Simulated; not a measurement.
The system is CaNi3.

```
Ni Ca
1.0
     2.48857    1.43678    7.99706
    -2.48857    1.43678    7.99706
     0.00000   -2.87355    7.99706
Ni Ca
9 3
Direct
  0.50000 0.50000 0.50000
  0.33253 0.33253 0.33253
  0.66747 0.66747 0.66747
  0.58020 0.08266 0.58020
  0.58020 0.58020 0.08266
  0.08266 0.58020 0.58020
  0.41980 0.91734 0.41980
  0.41980 0.41980 0.91734
  0.91734 0.41980 0.41980
  0.00000 0.00000 0.00000
  0.14031 0.14031 0.14031
  0.85969 0.85969 0.85969
```

The cell is a database's computed one.

```yaml
Program: an electronic-structure code
Task: single point
Functional: PBE
Potentials_or_basis: all-electron LAPW, scalar-relativistic
Cutoff: 336 eV (chosen from the basis error)
Basis_error_allowed: 0.001 eV/atom
k_mesh: 6 × 6 × 6
Occupations: fermi-dirac, width 0.05 eV
Spin: collinear spin, ferromagnetic start
Starting_moments: "[1.0, 1.0, 1.0, 1.0, 1.0, 1.0, 1.0, 1.0, 1.0, 0.0, 0.0, 0.0] μB"
```

On this cell: pressure 2.7 GPa; largest force 0.031 eV/Å; net moment 2.37 μB per cell; site moments Ni +0.18, +0.36, +0.30; Ca -0.02 μB; band gap on the k mesh none (metal or under the smearing width).

The same run follows on a disturbed copy (atoms moved at random, drawn with an rms of 0.05 Å):

```
Ni Ca
1.0
     2.48857    1.43678    7.99706
    -2.48857    1.43678    7.99706
     0.00000   -2.87355    7.99706
Ni Ca
9 3
Direct
  0.50157 0.50993 0.49715
  0.32836 0.32945 0.33836
  0.67055 0.66226 0.66572
  0.57371 0.08130 0.59081
  0.57836 0.57337 0.08631
  0.08756 0.57949 0.57522
  0.41397 0.92474 0.41975
  0.41808 0.41636 0.92879
  0.91665 0.43409 0.40896
  0.00254 0.00323 0.99164
  0.12304 0.15616 0.13503
  0.85025 0.85657 0.87448
```

Problem. What changes?

Solution. The energy (extrapolated to zero smearing) moves by +11.5 meV/atom; pressure 3.2 GPa; largest force 0.645 eV/Å; net moment 2.36 μB per cell; site moments Ni +0.18, +0.36, +0.37, +0.29, +0.30, +0.32, +0.31; Ca -0.02 μB; band gap on the k mesh none (metal or under the smearing width).

Forces in eV/Å, atoms in the order of the input:
```
Ni  -0.046 -0.274 -0.477
Ni   0.028  0.023  0.376
Ni  -0.164  0.147  0.528
Ni   0.165  0.125 -0.169
Ni  -0.178  0.151  0.205
Ni  -0.268 -0.098  0.080
Ni   0.100 -0.214 -0.119
Ni  -0.099  0.466 -0.435
Ni   0.147 -0.417 -0.223
Ca   0.034 -0.242  0.078
Ca   0.448 -0.221  0.307
Ca  -0.166  0.553 -0.150
```

Stress tensor (GPa, compression positive):
```
 2.41  0.01 -0.21
 0.01  2.79 -0.10
-0.21 -0.10  4.26
```

Of two timed runs behind this (PBE single point; inputs of 12 atoms), the shorter took 2.3 min of wall time and the longer 18 min, on 8 threads of Intel Xeon Platinum 8259CL (Skylake/Cascade Lake). Launch command: `dft run input.yaml --threads 8 --pin off --max-ram 24576MiB --backend cpu --events-out ev --progress --plain --runs-dir out`. The hosts were shared, so the times are rough. The program was a development build.
